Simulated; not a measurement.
**Mg2Si: how the settings move a single-point run**

Question: which choices in the input matter for Mg2Si?

The COD entry's cell or inner coordinates are ideal or old and differ from later refinements, so a difference from it is no clean test against experiment.

Program: an electronic-structure code. Level of theory: reference: DFT, r2SCAN, all-electron LAPW, scalar-relativistic; levels and slopes on a fine mesh, independent-particle optical spectra. These are calculated values, not measurements.

### 1 The structure to begin with

The structure is cubic, space group Fm-3m (No. 225). The conventional cell has a = 6.339 Å, b = 6.339 Å, c = 6.339 Å, α = 90.00°, β = 90.00°, γ = 90.00°. Mg (site symmetry -43m) is surrounded by 4 Si at 2.74 Å. Si (site symmetry m-3m) has 8 Mg at 2.74 Å as nearest neighbours.

Structure file:

```xyz
3
Lattice="0.0000 3.1693 3.1693 3.1693 0.0000 3.1693 3.1693 3.1693 0.0000" Properties=species:S:1:pos:R:3 pbc="T T T"
Mg    1.5846    1.5846    1.5846
Mg    4.7539    4.7539    4.7539
Si    0.0000    0.0000    0.0000
```

### 2 Reference

File input.yaml:

```yaml
crystal:
  lattice:
    - [0.0, 3.16929905665, 3.16929905665]
    - [3.16929905665, 0.0, 3.16929905665]
    - [3.16929905665, 3.16929905665, 0.0]
  atoms:
    - { symbol: Mg, position: [0.25, 0.25, 0.25] }
    - { symbol: Mg, position: [0.75, 0.75, 0.75] }
    - { symbol: Si, position: [0.0, 0.0, 0.0] }
kpoints:
  mp_grid: { grid: [6, 6, 6] }
scf:
  occupations: { method: fixed }
hamiltonian:
  xc: r2scan
  pseudopotentials: { kind: all_electron, lapw: { basis_error: 0.001 } }
output:
  forces: true
  stress: true
  eigenvalues: true
  eigenstates:
    nscf_kmesh: { grid: [10, 10, 10] }
    de_dk: true
    e_range: [-9, 10.44668360022]
  optics:
    e_range: [0, 20]
    de: 0.2
    sigma: 0.15
    bands: { spectra_wanted_up_to: 20 }
    nscf_kmesh: { grid: [10, 10, 10] }
checkpoint:
  write: ck
  write_wavefunctions: false
```

Started as:

```
$ dft run input.yaml --threads 2 --pin off --max-ram 6144MiB --backend cpu --events-out ev --progress --plain --runs-dir out
```

### 3 Changing settings: mp_grid.grid [4, 4, 4], n_extra_bands 4

Edit input.yaml of step 2 so:

```diff
@@ -10,5 +10,6 @@
 kpoints:
-  mp_grid: { grid: [6, 6, 6] }
+  mp_grid: { grid: [4, 4, 4] }
 scf:
   occupations: { method: fixed }
+  n_extra_bands: 4
 hamiltonian:
```

Before running it: what results should come out? Wanted: for each run, ending; energy change; pressure; gap; force.

As calculated:

```csv
run,ending,energy change,pressure (GPa),gap (eV),force (eV/Å),cycles,time
reference,converged,0,-0.1,0.44,0.00,-,21 s
"1: mp_grid.grid [4, 4, 4], n_extra_bands 4",converged,+40.4 meV/atom,0.0,0.42,0.00,9,16 s
```

Residual by cycle in the longest SCF loop of each run; runs are numbered as in the table. The quantity is the density residual dr2, in eV.

```csv
cycle,reference,run 1
1,1.63,1.75
2,0.0445,0.051
3,0.0118,0.0123
4,1.8e-5,2.1e-5
5,9.1e-7,1.0e-6
6,1.7e-7,2.0e-7
7,4.4e-9,4.5e-9
8,2.1e-11,2.3e-11
9,1.3e-13,1.2e-13
```

**Reading.** Changing the k-point mesh moves the energy by +40.4 meV/atom, and the gap on the mesh goes from 0.44 to 0.42 eV. Sampling errors of the energy have no fixed sign. A gap read on a mesh depends on which points the mesh holds, and a coarse mesh shifts the density too.

These are semilocal Kohn-Sham gaps, which aren't the measured quantity. Such gaps usually fall short of the measured ones.

Of two timed runs behind this (inputs of 3 atoms), the shorter took 16 s of wall time and the longer 21 s, on 2 threads of Arm Neoverse V1. Of these: r2SCAN band structure, 21 s. The hosts were shared, and the program was a development build.
